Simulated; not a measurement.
# Will it converge? LaMnO3

The cell (10 atoms) is LaMnO3 as a measured crystal structure (space group R-3c). Source: COD entry 1531526; it may be a high-temperature, high-pressure or metastable form.

```
La O Mn
1.0
     2.75040    1.58794    4.42533
    -2.75040    1.58794    4.42533
     0.00000   -3.17589    4.42533
La O Mn
2 6 2
Cartesian
  0.0000 0.0000 9.9570
  0.0000 0.0000 3.3190
  0.3119 1.5879 7.7443
  -1.5311 -0.5239 7.7443
  1.2193 -1.0641 7.7443
  -0.3119 -1.5879 5.5317
  1.5311 0.5239 5.5317
  -1.2193 1.0641 5.5317
  0.0000 0.0000 0.0000
  0.0000 0.0000 6.6380
```

Site labels below count the atoms in this order, from 1.

Computed with DFT, PBEsol, PAW, plane waves, scalar-relativistic in a development build ahead of 0.2.0.

- Plane-wave cutoff: 420 eV
- k-point mesh: 4×4×4 (Γ-centred)
- Occupations: Fermi–Dirac smearing, 0.03 eV
- Valence electrons: 88
- Spin: collinear, starting moments Mn9 4.50, Mn10 4.50 μB

Moments by site are taken inside atomic spheres; the rest lies between them.

The starting density is a sum of atomic densities. β is the mixing step of the charge; the magnetisation has a step of its own, which the program sets unless it is named.

A semilocal functional without U tends to delocalise d and f electrons, and can give a metal where the real compound is an insulator. Only one magnetic start was run, with no search, so the state need not be the lowest.

Default run: converged in 11 iterations, ferromagnetic, site moments Mn9 2.98, Mn10 2.98 μB, total 7.38 μB per cell, no gap on the k-mesh. The search for lower states is off, and runs that name a mixer don't switch to direct minimisation.

Q: What happens with k-point mesh 2x2x2 (limit 60 iterations)?

A: Converged in 13 iterations: free energy shifted by +19.7 meV/atom, forces change by up to 0.074 eV/Å, pressure -5.2 GPa against -1.2, moments Mn9 2.50, Mn10 2.50 μB against Mn9 2.98, Mn10 2.98.

Q: Change to Anderson, β 0.2, history 8, no preconditioner (limit 60 iterations). Does it converge, and to what?

A: Converged in 16 iterations: the same free energy.

Q: Outcome with linear mixing, β 0.9, no preconditioner (limit 60 iterations)?

A: Cut off at the time limit after 41 iterations. The run falls into a cycle of 2 steps and the residual stays around 3e+04 eV: the energy estimate swings by 2900 eV, as each step overshoots and the next one undoes it.

Q: Rank these settings by the iterations they needed, fewest first.
A. default SCF settings
B. Anderson, β 0.2, history 8, no preconditioner
C. Anderson, β 1.0, history 4, no preconditioner
D. Broyden, β 0.5, preconditioner Kerker scaled by the density of states

A: A (11), D (13), B (16), C (19).

Command:
```sh
dft run input.yaml --threads 2 --pin off --max-ram 5120MiB --backend cpu --events-out ev --progress --plain --runs-dir out
```

Machine: 2 threads of Arm Neoverse V1, with other jobs on the host.

Q: Estimate the wall time and peak memory of the default run on this machine.

A: 8.8 s, 0.53 GiB (11 iterations, 13 k-points after symmetry).
